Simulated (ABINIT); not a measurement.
Write the native input for ABINIT 10.8.3 (patched build) that does the following.

| Property | Result |
| --- | --- |
| Task | band structure |
| Functional | LDA |
| Potentials or basis | JTH PAW LDA v2.0 |
| Cutoff | 626 eV |
| k mesh | 10 × 10 × 10 |
| Occupations | fermi-dirac, width 0.05 eV |
| Spin | no spin polarisation |
| Fine-grid cutoff | 1224.51 eV |

Li2O:

```xyz
3
Lattice="0.0000 2.3269 2.3269 2.3269 0.0000 2.3269 2.3269 2.3269 0.0000" Properties=species:S:1:pos:R:3 pbc="T T T"
O     0.0000    0.0000    0.0000
Li    1.1634    1.1634    1.1634
Li    3.4903    3.4903    3.4903
```

The cell comes from a database or a generator and needn't be the stable form of this composition.

The input as run:

run.abi

```
# Datasets: ground state, then fixed potential
ndtset 2

# Pseudopotentials
pp_dirpath "./"
pseudos "O.LDA_PW-JTH.xml, Li.LDA_PW-JTH.xml"

# Structure
acell 3*1.0
rprim
     0.0000000000     4.3971175137     4.3971175137
     4.3971175137     0.0000000000     4.3971175137
     4.3971175137     4.3971175137     0.0000000000
ntypat 2
znucl 8 3
natom 3
typat 1 2 2
xcart
     0.0000000000     0.0000000000     0.0000000000
     2.1985587568     2.1985587568     2.1985587568
     6.5956762705     6.5956762705     6.5956762705

# Plane-wave basis
ecut 23.0
pawecutdg 45.0

# Exchange and correlation
ixc 7

# Bands and occupations
occopt 3
tsmear 0.05 eV

# SCF cycle
nstep 100

# Output
iomode 3
prtwf 0
prteig 0
prtebands 0
prtden1 1
prtvha1 1
prtvclmb1 1
prtpot1 1

# Dataset 1
kptopt1 1
ngkpt1 10 10 10
nshiftk1 1
shiftk1 0.0 0.0 0.0
nband1 10
tolvrs1 1.0e-9

# Dataset 2: bands along G-X-W-K-G-L-U-W-L-K
iscf2 -2
getden2 1
nband2 16
nbdbuf2 4
tolwfr2 1.0e-11
kptopt2 -9
ndivsm2 5
prteig2 1
kptbounds2
     0.0000000000     0.0000000000     0.0000000000
     0.5000000000     0.0000000000     0.5000000000
     0.5000000000     0.2500000000     0.7500000000
     0.3750000000     0.3750000000     0.7500000000
     0.0000000000     0.0000000000     0.0000000000
     0.5000000000     0.5000000000     0.5000000000
     0.6250000000     0.2500000000     0.6250000000
     0.5000000000     0.2500000000     0.7500000000
     0.5000000000     0.5000000000     0.5000000000
     0.3750000000     0.3750000000     0.7500000000
```

Potentials or basis: JTH PAW LDA v2.0.

Launch:

```sh
$ abinit run.abi > log 2>&1
```

It gave:

| Quantity | Value |
| --- | --- |
| Pressure | -8.0 GPa |
| Band gap on the k mesh | 4.75 eV, indirect (least direct gap 5.06 eV) |
| Band gap along the path | 4.75 eV, indirect (least direct gap 5.06 eV) |
| Valence electrons inside the program's atomic spheres | O 4.50; Li 2.13 |

It took 32 s on 1 thread of Arm Neoverse V1, with other jobs on the host, peak memory 0.12 GiB.
